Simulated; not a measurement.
Geometry optimisation: input, command and trajectory.

```yaml
crystal:
  lattice:
    - [4.2899935463, 0.0, 0.0]
    - [-2.1449967731, 3.7152433932, 0.0]
    - [0.0, 0.0, 7.0374859539]
  atoms:
    - { symbol: In, position: [0.6666666667, 0.3333333333, 0.500100012] }
    - { symbol: In, position: [0.3333333333, 0.6666666667, 0.000100012] }
    - { symbol: P, position: [0.6666666667, 0.3333333333, 0.874900988] }
    - { symbol: P, position: [0.3333333333, 0.6666666667, 0.374900988] }
basis:
  ecutwfc: 420
kpoints:
  mp_grid: { grid: [12, 12, 6] }
hamiltonian:
  xc: pbe
scf:
  occupations: { method: gaussian, width: 0.02 }
output:
  forces: true
  stress: true
  eigenvalues: true
relax:
  adjacent_minimum: "off"
  f_tol: 0.01
  max_steps: 30
  cell: { stress_tol: 0.1, fix: [volume] }
```

```bash
dft run input.yaml --threads 1 --pin off --max-ram 2560MiB --backend cpu --events-out ev --progress --plain --runs-dir out
```

All numbers below come from DFT PBE, scalar-relativistic, plane waves, PAW.

The volume is held at 1.06 times that of the relaxed cell.

Of 3 frames 3 are shown, positions in Å and forces in eV/Å; the SCF threshold varies from step to step. Steps run on the plane waves of an earlier cell, with a Pulay correction in the pressure. The basis is chosen afresh for the last frame, the zero of the energies, and at times for earlier ones too; energy and pressure step there, also at an unchanged geometry.

```xyz
4
Lattice="4.2900 0.0000 0.0000 -2.1450 3.7152 0.0000 0.0000 0.0000 7.0375" Properties=species:S:1:pos:R:3:forces:R:3 pbc="T T T" step=1 free_energy_over_end_meV_per_atom=0.00 pressure_GPa=-3.01
In    2.1450    1.2384    3.5194    0.0000    0.0000   -0.0117
In    0.0000    2.4768    0.0007    0.0000    0.0000   -0.0117
P     2.1450    1.2384    6.1571    0.0000    0.0000    0.0117
P     0.0000    2.4768    2.6384    0.0000    0.0000    0.0117
4
Lattice="4.2911 0.0000 0.0000 -2.1455 3.7162 0.0000 0.0000 0.0000 7.0339" Properties=species:S:1:pos:R:3:forces:R:3 pbc="T T T" step=2 free_energy_over_end_meV_per_atom=0.00 pressure_GPa=-3.01
In    2.1455    1.2387    3.5160    0.0000    0.0000    0.0043
In    0.0000    2.4775   -0.0010    0.0000    0.0000    0.0043
P     2.1455    1.2387    6.1556    0.0000    0.0000   -0.0043
P     0.0000    2.4775    2.6387    0.0000    0.0000   -0.0043
4
Lattice="4.2911 0.0000 0.0000 -2.1455 3.7162 0.0000 0.0000 0.0000 7.0339" Properties=species:S:1:pos:R:3:forces:R:3 pbc="T T T" step=3 free_energy_over_end_meV_per_atom=0.00 pressure_GPa=-3.01
In    2.1455    1.2387    3.5160    0.0000    0.0000    0.0043
In    0.0000    2.4775   -0.0010    0.0000    0.0000    0.0043
P     2.1455    1.2387    6.1556    0.0000    0.0000   -0.0043
P     0.0000    2.4775    2.6387    0.0000    0.0000   -0.0043
```

Time: 28 s on 1 thread of AMD EPYC 9R14 (Zen 4), with other jobs on the host, peak memory 0.52 GiB.